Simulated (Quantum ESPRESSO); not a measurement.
## TaRu in Quantum ESPRESSO: the effect of dispersion

The system is TaRu.

```xyz
2
Lattice="3.1870 0.0000 0.0000 0.0000 3.1870 0.0000 0.0000 0.0000 3.1870" Properties=species:S:1:pos:R:3 pbc="T T T"
Ta    1.5935    1.5935    1.5935
Ru    0.0000    0.0000    0.0000
```

Alike in all runs:

```yaml
Program: Quantum ESPRESSO 7.5
Task: phonons
Potentials_or_basis: GBRV 1.5 PBE
Cutoff: 762 eV
Density_cutoff: 6095 eV
k_mesh: 7 × 7 × 7
Occupations: cold, width 0.2 eV
Spin: no spin polarisation
```

Each run relaxes the cell or the atoms first.

Task: One run gave: relaxed volume 15.51 Å³/atom; highest phonon frequency 156 cm⁻¹. Which dispersion did it use?
A. D2
B. rev-vdW-DF2
C. D3(BJ) two-body
D. none
E. rVV10

Result: C.

| dispersion | functional | relaxed volume (Å³/atom) | highest phonon frequency (cm⁻¹) |
| --- | --- | --- | --- |
| none | PBE | 15.92 | 142 |
| D2 | PBE | 15.36 | 150 |
| D3(BJ) two-body | PBE | 15.51 | 156 |
| rVV10 | rPW86PBE | 16.22 | 150 |
| rev-vdW-DF2 | rev-vdW-DF2 | 15.67 | 145 |

Caveats: the mesh is thin for the phonons of a metal; pairwise dispersion overbinds metals, which lowers pressure and volume (some runs); the potentials were made for another functional, which shifts forces and pressure (some runs).

Time and hardware: 5 timed runs behind this took 5.5 to 10 min of wall time each (median 5.7 min), on one thread of Arm Neoverse V1. Of these: PBE+D2 phonon run, 5.5 min; PBE phonon run, 5.7 min; rev-vdW-DF2 phonon run, 10 min. Each time covers all that its run computed. The hosts were shared with other jobs.
